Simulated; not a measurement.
What is wrong with this input? (GeSe2)

Intended: GeSe2, PBE, plane waves and PAW. The input:

```yaml
crystal:
  lattice:
    - [-2.9683150457, 2.9683150457, 4.7856540259]
    - [2.9683150457, -2.9683150457, 4.7856540259]
    - [2.9683150457, 2.9683150457, -4.7856540259]
  atoms:
    - { symbol: Ge, position: [0.75, 0.25, 0.5] }
    - { symbol: Ge, position: [0.0, 0.0, 0.0] }
    - { symbol: Se, position: [0.63704322, 0.625, 0.51204322] }
    - { symbol: Se, position: [0.375, 0.88704322, 0.01204322] }
    - { symbol: Se, position: [0.875, 0.36295678, 0.98795678] }
    - { symbol: Se, position: [0.11295678, 0.125, 0.48795678] }
basis:
  ecutwfc: 420
kpoints:
  mp_grid: { grid: [6, 6, 6] }
hamiltonian:
  xc: pbe
scf:
  occupations: { method: gaussian, width: 0.02 }
  max_iter: 12
  convergence: { dr2_threshold: "1e-19 eV" }
output:
  forces: true
  stress: true
  eigenvalues: true
```

Command:

```bash
dft run input.yaml --threads 1 --pin off --max-ram 2560MiB --backend cpu --events-out ev --progress --plain --runs-dir out
```

From the log (HF is the Harris–Foulkes energy, dr2 the density residual in eV):

```text
Pseudopotential: Ge, paw, valence charge 14, recommended cutoff 420 eV (normal)
Pseudopotential: Se, paw, valence charge 16, recommended cutoff 420 eV (normal)
Crystal: 6 atoms, lattice volume = 168.664 Å³
Basis set: ecut = 420 eV, 3283 PW (Γ), exchange–correlation on 90×90×90 points (8 copies of the dense FFT grid, shifted against one another)
Bands: 56, of which v1, the nominal top of the filled ones, is band 46 counted from 1 (45 counted from 0)
Symmetry: 8 space group operations
Space group: I-42d (ITA 122), of the structure as read, at distance tolerance 5.5e-5 Å
k-points: 30 of 216 (time reversal used)
Initial density: superposition of atomic densities, corrected by the library's trained network
SCF iter   1: HF=-30467.788217 eV  Δρ=1.10e-3  dr2=1.90e-3
SCF iter   2: HF=-30467.787409 eV  Δρ=6.87e-4  dr2=5.09e-4
SCF iter   3: HF=-30467.787595 eV  Δρ=2.74e-4  dr2=8.92e-5
automatic band count: iteration 3 solves 54 bands in place of 56: the levels show a gap, and the empty bands left out lie too high to hold charge; the band table lists the bands solved (type scf.n_extra_bands for more)
SCF iter   4: HF=-30467.787736 eV  Δρ=8.33e-5  dr2=9.08e-6
   ...
SCF iter  10: HF=-30467.787787 eV  Δρ=3.51e-8  dr2=2.22e-12
SCF iter  11: HF=-30467.787787 eV  Δρ=7.04e-9  dr2=7.66e-14
SCF iter  12: HF=-30467.787787 eV  Δρ=1.27e-9  dr2=2.75e-15
automatic band count: iteration 12 solves 56 bands in place of 54: the SCF can't look for a level among the bands left out, or has no iteration left to take one in, so it keeps every band
Error: did not converge after 12 iterations: dr2 = 2.75e-15 (threshold 1.00e-19), under the density mixer `msr1`, which `scf.mixing.algorithm: auto` chose by the deck's other keys (type `scf.mixing.algorithm: msr1` to keep it); raise `scf.max_iter`, which need not help a stalled SCF …
```

Problem. Name the fault and the cure.

Solution. The fault is an SCF threshold too tight for the iterations allowed. The residual can't fall so far within the iterations allowed. The cure is the default threshold.

Mended input, as a difference:

```diff
 scf:
-  max_iter: 12
-  convergence: { dr2_threshold: "1e-19 eV" }
```

The mended run converges, with a gap on the mesh of 1.66 eV, a pressure of 2.07 GPa.

The mended run took 29 s on 1 thread of Arm Neoverse V2, on a shared host, peak memory 0.5 GiB.

This form isn't the usual stable structure of the compound.